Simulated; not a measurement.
IrO₂, DFT, PBEsol, all-electron LAPW, scalar-relativistic, run on 2 threads of Intel(R) Xeon(R) Platinum 8375C CPU @ 2.90GHz (Ice Lake) on a shared host.

The cell comes from COD entry 1538153, which wasn't checked; take it as a given geometry. It is an old determination, and later ones may differ. The listed cell was then made from it by scaling, straining or moving an atom.

Command: `dft run input.yaml --threads 2 --pin off --max-ram 8192MiB --backend cpu --events-out ev --progress --plain --runs-dir out`

```yaml
crystal:
  lattice:
    - [4.499, -0.022495, -0.022495]
    - [-0.022495, 4.499, -0.022495]
    - [-0.01573, -0.01573, 3.146]
  atoms:
    - { symbol: Ir, position: [0.0, 0.0, 0.0] }
    - { symbol: Ir, position: [0.5, 0.5, 0.5] }
    - { symbol: O, position: [0.311, 0.311, 0.0] }
    - { symbol: O, position: [0.189, 0.811, 0.5] }
    - { symbol: O, position: [0.689, 0.689, 0.0] }
    - { symbol: O, position: [0.811, 0.189, 0.5] }
kpoints:
  mp_grid: { grid: [8, 8, 11] }
  band_path:
    path:
      - [0.0, 0.0, 0.0]
      - [0.0, 0.0, 0.5]
      - [-0.4978114746, 0.4978114746, 0.5]
      - [-0.5021885254, -0.4978114746, 0.5]
      - [-0.5, -0.5, 0.5]
      - [0.0, 0.0, 0.0]
      - [-0.5, 0.5, 0.0]
      - [-0.5, 0.0, 0.5]
      - [0.0, 0.0, 0.0]
    npoints: 5
scf:
  occupations: { method: fermi_dirac, width: 0.05 }
hamiltonian:
  xc: pbesol
  pseudopotentials: { kind: all_electron, lapw: { basis_error: 0.0005 } }
output:
  forces: true
  stress: true
  eigenvalues: true
```

Task: How large is the problem that the program sets up?

Result: 201 irreducible k-points, 1623 plane waves at Γ, 78 bands.

Task: Estimate the wall time and the peak memory.

Result: 4.9 min of wall time for 9 SCF iterations, with a peak of 3.2 GiB. Times on shared machines scatter by tens of per cent.
